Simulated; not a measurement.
**CuRhO₂**

```
Cu Rh O
1.0
     1.54295    0.89083    5.68845
    -1.54295    0.89083    5.68845
     0.00000   -1.78165    5.68845
Cu Rh O
1 1 2
Cartesian
  0.0000 0.0000 0.0000
  0.0000 0.0000 8.5327
  0.0000 0.0000 15.2366
  0.0000 0.0000 1.8287
```

Atom numbers follow the list: Cu1, Rh2, O3, O4.

Conventional cell: a = 3.086 Å, b = 3.086 Å, c = 17.065 Å, α = 90.00°, β = 90.00°, γ = 120.00°. Around Cu (atom 1) lie 2 O at 1.83 Å. Around Rh (atom 2) lie 6 O at 2.05 Å. O (atom 3) is surrounded by 1 Cu at 1.83 Å and 3 Rh at 2.05 Å.

The cell is the one relaxed in the Materials Project (mp-14116), not relaxed further here; entries there can be hypothetical.

Methods: DFT, r2SCAN, all-electron LAPW, scalar-relativistic; DFT, r2SCAN, PAW with the program's default frozen-core files, scalar-relativistic; DFT, r2SCAN, all-electron PAW with datasets made for the crystal, scalar-relativistic.

For LAPW: a Γ-centred 10×10×10 k mesh, Fermi–Dirac smearing of 0.03 eV, basis error target 1 meV/atom, no spin polarisation. PAW takes a cutoff of 500 eV at this cell (files made with PBE, cores remade for this functional). The crystal-made all-electron datasets (AE datasets) take a cutoff of 540 eV at this cell. The runs share mesh, smearing and spin set-up. Values come from LAPW unless marked.

Spin–orbit coupling is left out, which moves gradients at and beside heavy atoms by some per cent and at worst by a factor of two.

```json
{
  "Pressure at this cell": "-0.71 GPa",
  "Band gap": "1.01 eV",
  "Stress xx, yy, zz (compression positive)": "-0.57, -0.57, -1.01 GPa",
  "Largest force": "0.033 eV/Å on O3",
  "Smallest direct gap on the path": "2.03 eV",
  "Löwdin charges (with 0.15 e of the cell spilling out of the atomic basis, so their sizes and signs hang on that basis)": "Cu1 0.61, Rh2 1.06, O3 -0.76 e",
  "Bader charges (from the PAW run)": "Cu1 +0.61, Rh2 +1.36, O3 -0.99 e",
  "Field gradients Vzz (crystal-made datasets)": "Cu1 -7.66 (η = 0.00), Rh2 1.09 (η = 0.00), O3 0.14 (η = 0.00) in 10²¹ V/m²",
  "Volume per atom": "11.73 Å³"
}
```

Timing: 3 timed runs behind this (inputs of 4 atoms) needed 69 s to 3.9 min of wall time each, on one thread of Arm Neoverse V1. Launch command: `dft run input.yaml --threads 1 --pin off --max-ram 4096MiB --backend cpu --events-out ev --progress --plain --runs-dir out`. The hosts were shared, and the program was a development build.
